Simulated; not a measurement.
# SrHg: properties at the relaxed cell

One table from this session's results is given with a row withheld; the runs are named, their logs left out.

Computed with an electronic-structure code (DFT PBE, scalar-relativistic, plane waves, PAW, unless a step's input says otherwise).

1 further run of the same task is left out (set aside as unsound or not needed).

### The system as given

Symmetry: Pm-3m, No. 221, cubic system. The conventional cell has a = 4.016 Å, b = 4.016 Å, c = 4.016 Å, α = 90.00°, β = 90.00°, γ = 90.00°. Around Sr (site symmetry m-3m) lie 8 Hg at 3.48 Å. Hg (site symmetry m-3m) has 8 Sr at 3.48 Å as nearest neighbours.

As a file:

```
Sr Hg
1.0
     4.01591    0.00000    0.00000
     0.00000    4.01591    0.00000
     0.00000    0.00000    4.01591
Sr Hg
1 1
Cartesian
  2.0080 2.0080 2.0080
  0.0000 0.0000 0.0000
```

It is the result of an earlier relaxation at this level (volume 32.38 Å³/atom; gap on the mesh: none (metal)).

Set-up of the first run:

Input file input.yaml:

```yaml
crystal:
  lattice:
    - [4.0159095797, 0.0, 0.0]
    - [0.0, 4.0159095797, 0.0]
    - [0.0, 0.0, 4.0159095797]
  atoms:
    - { symbol: Sr, position: [0.5, 0.5, 0.5] }
    - { symbol: Hg, position: [0.0, 0.0, 0.0] }
basis:
  ecutwfc: 420
kpoints:
  mp_grid: { grid: [10, 10, 10] }
  band_path:
    path:
      - [[0.0, 0.0, 0.0], [0.0, 0.5, 0.0], [0.5, 0.5, 0.0], [0.0, 0.0, 0.0], [0.5, 0.5, 0.5], [0.0, 0.5, 0.0]]
      - [[0.5, 0.5, 0.5], [0.5, 0.5, 0.0]]
    npoints: 14
hamiltonian:
  xc: pbe
scf:
  occupations: { method: gaussian, width: 0.1 }
  n_extra_bands: 6
output:
  forces: true
  stress: true
  eigenvalues: true
  populations: true
  dos: { projected: true, de: 0.02, nscf_kmesh: { grid: [15, 15, 15] } }
  bader: true
  write_density: true
  write_potential: true
  elf: true
  volumetric_format: npy
```

On the command line:

```console
dft run input.yaml --threads 1 --pin off --max-ram 2560MiB --backend cpu --events-out ev --progress --plain --runs-dir out
```

Among the steps run: Static run: bands, density of states and charges; The cell under PBEsol; Relaxing with LDA; Relaxing with PBE+D3(BJ).

One of the session's tables, all rows but one given; the rest of the session is left out.

It belongs to the step «One structure, several functionals». 

| functional | a (Å) | b (Å) | c (Å) | volume (Å³/atom) |
| --- | --- | --- | --- | --- |
| PBE | 4.016 | 4.016 | 4.016 | 32.38 |
| PBEsol | ? | ? | ? | ? |
| LDA | 3.854 | 3.854 | 3.854 | 28.61 |
| PBE+D3(BJ) | 3.942 | 3.942 | 3.942 | 30.63 |

Q: Estimate the row for PBEsol from the others.

As computed: a (Å): 3.921; b (Å): 3.921; c (Å): 3.921; volume (Å³/atom): 30.15. In the column «a (Å)» it lies between LDA (3.854) and PBE+D3(BJ) (3.942).

Wall-clock times with 2 atoms in the input, where recorded: PBE cell relaxation, 18 s; PBE single point, 19 s; PBEsol cell relaxation, 24 s; LDA cell relaxation, 26 s; PBE+D3(BJ) cell relaxation, 26 s; PBE single point with spin-orbit coupling, 74 s. They ran on one thread of Arm Neoverse V1 (where recorded). Each time covers all that its run computed. Some hosts were shared, and the program was a development build.
